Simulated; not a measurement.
Crystal: NbIr.

```
Ir Nb
1.0
     2.85035    0.00000    0.00000
     0.00000    2.85035    0.00000
     0.00000    0.00000    3.86100
Ir Nb
1 1
Direct
  0.00000 0.00000 0.00000
  0.50000 0.50000 0.50000
```

- Program: an electronic-structure code
- Task: relaxation of cell and atoms
- Functional: PBEsol
- Dispersion: D3(BJ)
- Potentials or basis: built-in PAW
- Cutoff: 420 eV (not typed: the program's choice for these potentials)
- k mesh: 9 × 9 × 7
- Occupations: fermi-dirac, width 0.05 eV
- Spin: no spin polarisation

At the start: volume 15.68 Å³/atom.

Task: Where does the relaxation end?

Result: It ends after 5 steps and the volume is 15.11 Å³/atom (-3.7 %); space group P4/mmm (No. 123, to 0.05 Å).

The path:
| step | energy change (eV) | largest force (eV/Å) | volume (Å³) |
| --- | --- | --- | --- |
| 1 | 0.0000 | 0.0000 | 31.37 |
| 2 | -0.0390 | 0.0000 | 30.38 |
| 3 | -0.0400 | 0.0000 | 30.22 |
| 4 | -0.0400 | 0.0000 | 30.22 |
| 5 | -0.0397 | 0.0000 | 30.22 |

Final structure:
```
Ir Nb
1.0
     2.80214    0.00000    0.00000
     0.00000    2.80214    0.00000
     0.00000    0.00000    3.84834
Ir Nb
1 1
Direct
  0.00000 0.00000 0.00000
  0.50000 0.50000 0.50000
```

Caveat: the plane-wave basis is chosen anew once the cell has moved, so the energies of steps on either side of that aren't comparable; pairwise dispersion overbinds metals, which lowers pressure and volume; the PAW data sets come from PBE, with cores solved anew for the run's functional, which leaves a small shift of forces and pressure.

Timing: the PBEsol+D3(BJ) cell relaxation behind this (2 atoms in its input) needed 5.6 s of wall time on 2 threads of Arm Neoverse V2, with a peak memory of 0.33 GiB. Command: `dft run input.yaml --threads 2 --pin off --max-ram 5632MiB --backend cpu --events-out ev --progress --plain --runs-dir out`. The host was shared, and the program was a development build.
